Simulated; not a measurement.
Level of theory: DFT PBE, scalar-relativistic, plane waves, PAW. Settings: cutoff 420 eV, Γ-centred meshes spaced at most about 0.3 Å⁻¹, and about 0.25 Å⁻¹ or finer for metals (2π included), Gaussian smearing. No spin polarisation.

All energies are static (0 K, no zero-point motion).

Two forms of LaIr2 were relaxed alike.

A.

Space group Fm-3m (No. 225). a = 6.505 Å, b = 6.505 Å, c = 6.505 Å, α = 90.00°, β = 90.00°, γ = 90.00°
| atom | site | symmetry | x | y | z |
| --- | --- | --- | --- | --- | --- |
| La | 4a | m-3m | 0.0000 | 0.0000 | 0.0000 |
| Ir | 8c | -43m | 0.2500 | 0.7500 | 0.7500 |

B.

Space group P6/mmm (No. 191). a = 4.315 Å, b = 4.315 Å, c = 4.253 Å, α = 90.00°, β = 90.00°, γ = 120.00°
```
atom  site  symmetry       x       y       z
  La    1a     6/mmm  0.0000  0.0000  0.0000
  Ir    2d      -6m2  0.3333  0.6667  0.5000
```

Question: Which would you expect to be lower, and how large is the difference?

Answer: B is lower, by 1.15 eV/atom. A has the fluorite type, space group Fm-3m (No. 225), 22.9 Å³/atom and no gap on its mesh; B has the AlB2 type, space group P6/mmm (No. 191), 22.9 Å³/atom and no gap. Counting all near atoms (those within 1.25 times the shortest distance at each site; a plus sign parts nearer from farther groups), A has La 8, Ir 4+6 and B has La 12, Ir 3. In A, La is surrounded by 8 Ir at 2.82 Å; Ir has 4 La at 2.82 Å and 6 Ir at 3.25 Å. In B, La is surrounded by 12 Ir at 3.28 Å and 8 La at 4.25–4.32 Å; Ir has 3 Ir at 2.49 Å and 6 La at 3.28 Å. Both come from invented guesses. The lowest form computed isn't among them: it has the cubic Laves (C15) type, space group Fd-3m (No. 227), 19.3 Å³/atom, is reached from a Materials Project cell and lies 179 meV/atom below the best shown.

Spin–orbit coupling, which can matter for Ir, is left out. Cells relaxed within their symmetry can be saddle points. Some types were kept out of the candidates beforehand, so the set may lack a known form.
